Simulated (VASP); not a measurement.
# GaN (Cm) in VASP: notebook, part 2 of 2

VASP 6.6.1.

## (4) Single point, PBE (all N atoms moved +0.263 Å, as atom 2 along Cartesian [1 1 0])

The input, INCAR:

```
SYSTEM = GaN
PREC = Accurate ; ENCUT = 520
EDIFF = 1E-6 ; ISMEAR = 0
SIGMA = 0.05 ; LREAL = .FALSE.
LASPH = .TRUE. ; NELM = 100
ALGO = Fast ; ISIF = 2
LWAVE = .FALSE. ; LCHARG = .FALSE.
GGA = PE ; NBANDS = 16
```

The input, KPOINTS:

```
regular mesh
0
G
  10 10 10
  0 0 0
```

The input, POSCAR:

```
GaN
1.0
    0.0000000000      2.2535006075      2.2535006075
    2.2535006075      0.0000000000      2.2535006075
    2.2535006075      2.2535006075      0.0000000000
Ga N
1 1
Direct
    0.0000000000      0.0000000000      0.0000000000
    0.7500000000      0.7500000000      0.8323676415
```

Potentials or basis: VASP PAW PBE potentials, release 64 (Ga_d, N).

Command:

```console
$ cat potpaw_PBE.64/Ga_d/POTCAR potpaw_PBE.64/N/POTCAR > POTCAR
$ mpirun -np 1 vasp_std > vasp.out
```

OUTCAR:

```text
SYSTEM = GaN
   PREC = Accurate
   ENCUT = 520
   EDIFF = 1E-6
   ISMEAR = 0
   LREAL = .FALSE.
   LASPH = .TRUE.
   NELM = 100
   ISIF = 2
   GGA = PE

 ion  position               nearest neighbor table
   1  0.000  0.000  0.000-   2 1.74   2 1.97   2 1.97   2 2.17
   2  0.750  0.750  0.832-   1 1.74   1 1.97   1 1.97   1 2.17

  LATTYP: Found a face centered cubic cell.
 ALAT       =     4.5070012150

  Lattice vectors:

 A1 = (   0.0000000000,   2.2535006075,   2.2535006075)
 A2 = (   2.2535006075,   0.0000000000,   2.2535006075)
 A3 = (   2.2535006075,   2.2535006075,   0.0000000000)

Analysis of symmetry for initial positions (statically):
=====================================================================
 Subroutine PRICEL returns:
 Original cell was already a primitive cell.

 Routine SETGRP: Setting up the symmetry group for a
 face centered cubic supercell.

 Subroutine GETGRP returns: Found  2 space group operations
 (whereof  2 operations were pure point group operations)
 out of a pool of 48 trial point group operations.

The static configuration has the point symmetry C_1h.

Analysis of symmetry for dynamics (positions and initial velocities):
[... 164 lines left out ...]
 cond. band min:       7.0251876531   @ k =   0.0000   0.0000   0.0000
 fundamental gap:      1.4322378896
 Fermi energy:         5.8997845141

 k-point     1 :       0.0000    0.0000    0.0000
  band No.  band energies     occupation
      1     -10.9032      2.00000
      2      -8.3049      2.00000
      3      -8.2609      2.00000
      4      -8.1193      2.00000
      5      -7.9775      2.00000
      6      -7.9602      2.00000
[... 433 lines left out ...]
      3      -8.1960      2.00000
      4      -8.0221      2.00000
      5      -7.9495      2.00000
      6      -7.8738      2.00000
[... 8 lines left out ...]
     15      23.8909      0.00000
     16      24.1079      0.00000

 [... further k-points ...]

------------------------ aborting loop because EDIFF is reached ----------------------------------------

  FORCE on cell =-STRESS in cart. coord.  units (eV):
  Direction    XX          YY          ZZ          XY          YZ          ZX
  --------------------------------------------------------------------------------------
  -------------------------------------------------------------------------------------
  Total        1.4393159      1.4393159      2.2625707      1.2307812      1.8424386      1.8424353
  in kB      100.7543188    100.7543188    158.3834141     86.1565703    128.9735270    128.9732976
  external PRESSURE =     119.9640172 kB  Pullay stress =       0.0000000 kB

 VOLUME and BASIS-vectors are now :
 -----------------------------------------------------------------------------
  energy-cutoff  :      520.00
  volume of cell :       22.89
      direct lattice vectors                 reciprocal lattice vectors
     0.000000000  2.253500607  2.253500607    -0.221877020  0.221877020  0.221877020
     2.253500607  0.000000000  2.253500607     0.221877020 -0.221877020  0.221877020
     2.253500607  2.253500607  0.000000000     0.221877020  0.221877020 -0.221877020

 POSITION                                       TOTAL-FORCE (eV/Angst)
 -----------------------------------------------------------------------------------
      0.00000      0.00000      0.00000         2.528590      2.528590      1.921804
      3.56587      3.56587      3.38025        -2.528590     -2.528590     -1.921804
 -----------------------------------------------------------------------------------
    total drift:                                0.001166      0.001166      0.000336

  FREE ENERGIE OF THE ION-ELECTRON SYSTEM (eV)
  ---------------------------------------------------
  free  energy   TOTEN  =       -11.6974796235 eV

  energy  without entropy=      -11.6974796235  energy(sigma->0) =      -11.69747962
```

OSZICAR:

```text
N       E                     dE             d eps       ncg     rms          rms(c)
DAV:   1     0.820425423942E+02    0.82043E+02   -0.93529E+03 10168   0.201E+03
DAV:   2    -0.814117841762E+01   -0.90184E+02   -0.83785E+02 10376   0.329E+02
DAV:   3    -0.138022911278E+02   -0.56611E+01   -0.56402E+01 10584   0.704E+01
DAV:   4    -0.138661113808E+02   -0.63820E-01   -0.63814E-01 11320   0.797E+00
DAV:   5    -0.138669399355E+02   -0.82855E-03   -0.82855E-03 10888   0.808E-01    0.804E+00
RMM:   6    -0.117060505163E+02    0.21609E+01   -0.27011E+00 13302   0.111E+01    0.243E+00
RMM:   7    -0.117063613867E+02   -0.31087E-03   -0.24072E-01 13491   0.476E+00    0.174E+00
RMM:   8    -0.116990156191E+02    0.73458E-02   -0.41630E-02 13360   0.211E+00    0.290E-01
RMM:   9    -0.116972716856E+02    0.17439E-02   -0.99863E-03 15330   0.869E-01    0.121E-01
RMM:  10    -0.116974822820E+02   -0.21060E-03   -0.11904E-03 13043   0.286E-01    0.428E-02
RMM:  11    -0.116974775759E+02    0.47061E-05   -0.12396E-04 14578   0.116E-01    0.150E-02
RMM:  12    -0.116974795050E+02   -0.19291E-05   -0.19487E-05 13824   0.426E-02    0.575E-03
RMM:  13    -0.116974796235E+02   -0.11853E-06   -0.36945E-06 10970   0.184E-02
   1 F= -.11697480E+02 E0= -.11697480E+02  d E =-.124534E-20
```

stdout:

```text
POSCAR found type information on POSCAR GaN
 POSCAR found :  2 types and       2 ions
 scaLAPACK will be used
 LDA part: xc-table for (Slater+PW92), standard interpolation
 POSCAR, INCAR and KPOINTS ok, starting setup
 FFT: planning ... GRIDC
 FFT: planning ... GRID_SOFT
 FFT: planning ... GRID
 WAVECAR not read
 entering main loop
WARNING in EDDRMM: call to ZHEGV failed, returncode =   6  3     13
```

It took 40 s on 1 thread of Intel Xeon 6975P-C (Granite Rapids), shared host; peak memory 0.21 GiB.

What came out:

```
Free energy            : -11.6975 eV
Pressure               : 12.0 GPa
Largest force          : 4.060 eV/Å
Band gap on the k mesh : 1.43 eV, direct
```

Forces on the atoms (eV/Å):
```
Ga   2.529  2.529  1.922
N   -2.529 -2.529 -1.922
```

Caveat: forces of over 1 eV/Å show positions far from the minimum, so gaps and moduli don't describe the material at rest.

## (5) The runs side by side

| cell | gap on the mesh (eV) | pressure (GPa) | largest force (eV/Å) |
| --- | --- | --- | --- |
| all N atoms moved +0.037 Å, as atom 2 along Cartesian [1 1 0] | 1.65 | 5.2 | 0.46 |
| all N atoms moved +0.113 Å, as atom 2 along Cartesian [1 1 0] | 1.54 | 6.3 | 1.45 |
| all N atoms moved +0.263 Å, as atom 2 along Cartesian [1 1 0] | 1.43 | 12.0 | 4.06 |

Alike in all rows: task single point; level PBE; potentials or basis VASP PAW PBE potentials, release 64 (Ga_d, N); no spin polarisation; k mesh 10 × 10 × 10; cutoff (eV) 520; smearing gaussian 0.05 eV.

Caveats: forces of over 1 eV/Å show positions far from the minimum, so gaps and moduli don't describe the material at rest (some runs).

Total energies depend on the potentials used, so only differences within one code and one set of settings carry meaning.
